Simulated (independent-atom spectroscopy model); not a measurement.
## Photoelectron survey of K₃RhF₆

Material: K₃RhF₆, density 3.234 g/cm³ (from a DFT-relaxed cell). Peak areas are calculated for a homogeneous solid (computed cross sections, dipole angular factors, TPP-2M paths, tabulated binding energies of the elements, no chemical shifts). The TPP-2M gap parameter is set to 0, which shortens the paths if the solid is an insulator. Listed are full shells bound by more than 14 eV, with kinetic energy above 150 eV and area above 1 % of the strongest (a doublet is listed only if both partners pass the cuts on binding and kinetic energy, and then whole if its stronger partner passes 1 %); Auger lines and the 2s levels of N, O and F are left out, and shallow levels are bands in real solids.

Conditions: photon energy 1486.7 eV, 45° between source and analyser.

Peaks as binding energy (eV) (assignment, relative intensity): 18.3 (K 3p, 7.3), 34.8 (K 3s, 5.1), 47.3 (Rh 4p3/2, 7.2), 50.5 (Rh 4p1/2, 3.7), 81.4 (Rh 4s, 3.3), 294.6 (K 2p3/2, 44.5), 297.3 (K 2p1/2, 22.8), 307.2 (Rh 3d5/2, 47.0), 311.9 (Rh 3d3/2, 32.3), 378.6 (K 2s, 33.6), 496.5 (Rh 3p3/2, 34.1), 521.3 (Rh 3p1/2, 16.9), 628.1 (Rh 3s, 11.0), 685.4 (F 1s, 100.0).

Question: How do the shares of the listed intensity compare with the atomic fractions?

Answer: Rh: 42.1 % of the intensity, 10.0 % of the atoms; K: 30.7 % of the intensity, 30.0 % of the atoms; F: 27.1 % of the intensity, 60.0 % of the atoms. Subshell cross sections and mean free paths differ from peak to peak.
